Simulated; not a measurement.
The system is ZrO2.

```xyz
12
Lattice="5.2600 0.0000 0.0000 0.0000 5.0680 0.0000 0.0000 0.0000 5.0770" Properties=species:S:1:pos:R:3 pbc="T T T"
Zr    2.7878    3.7148    1.2692
Zr    2.4722    1.3532    3.8077
Zr    0.1578    1.3532    1.2692
Zr    5.1022    3.7148    3.8077
O     3.8345    2.3465    2.5385
O     1.4255    2.7215    0.0000
O     1.2045    2.7215    2.5385
O     4.0555    2.3465    0.0000
O     4.5289    4.7234    2.0003
O     0.7311    0.3446    4.5388
O     1.8989    0.3446    2.0003
O     3.3611    4.7234    4.5388
```

Measurements of this composition are mostly on another form, of space group No. 14.

```yaml
Program: an electronic-structure code
Task: single point
Functional: PBE
Potentials_or_basis: built-in PAW
Cutoff: "420 eV (not typed: the program's choice for these potentials)"
k_mesh: 5 × 5 × 5
Occupations: fermi-dirac, width 0.05 eV
Spin: no spin polarisation
```

On this cell: pressure 6.2 GPa; largest force 0.236 eV/Å; band gap on the k mesh 3.89 eV, indirect (least direct gap 4.08 eV).

The same run follows on a disturbed copy (atoms moved at random, drawn with an rms of 0.05 Å):

```
Zr O
1.0
     5.26000    0.00000    0.00000
     0.00000    5.06800    0.00000
     0.00000    0.00000    5.07700
Zr O
4 8
Direct
  0.52924 0.72866 0.24955
  0.46385 0.26709 0.75520
  0.02431 0.25583 0.25682
  0.97841 0.72715 0.75353
  0.72751 0.47333 0.49177
  0.27691 0.53879 0.00269
  0.23400 0.53045 0.50670
  0.77430 0.46971 0.00010
  0.87162 0.93111 0.40211
  0.14201 0.08546 0.90108
  0.35926 0.06738 0.39668
  0.63547 0.93957 0.89149
```

Q: What changes?

A: The energy moves by +19.6 meV/atom; pressure 7.4 GPa; largest force 1.765 eV/Å; band gap on the k mesh 3.88 eV, indirect (least direct gap 4.12 eV).

Forces on the atoms (eV/Å):
```
Zr   0.108  0.803  0.177
Zr   0.908  0.096 -0.356
Zr   0.372  0.755 -0.044
Zr  -0.424  0.752  0.163
O    0.314 -0.617  0.767
O   -0.446  0.458  0.107
O   -0.490  0.293 -0.368
O   -0.031 -0.111 -0.273
O   -0.375 -0.120 -0.116
O   -0.946 -1.431 -0.414
O    0.519 -0.390  0.007
O    0.491 -0.489  0.351
```

Stress tensor (GPa, compression positive):
```
 7.44 -0.20 -0.27
-0.20  7.68 -1.06
-0.27 -1.06  7.12
```

Caveats: odd divisions of the mesh miss points on the zone boundary, where band edges often lie, so the gap on the mesh can be too wide.

A k mesh can miss the band edges.

Of two timed runs behind this (PBE single point; inputs of 12 atoms), the shorter took 5.8 s of wall time and the longer 14 s, on 4 threads of Arm Neoverse V1. Launch command: `dft run input.yaml --threads 4 --pin off --max-ram 11264MiB --backend cpu --events-out ev --progress --plain --runs-dir out`. The hosts were shared with other jobs. The program was a development build.
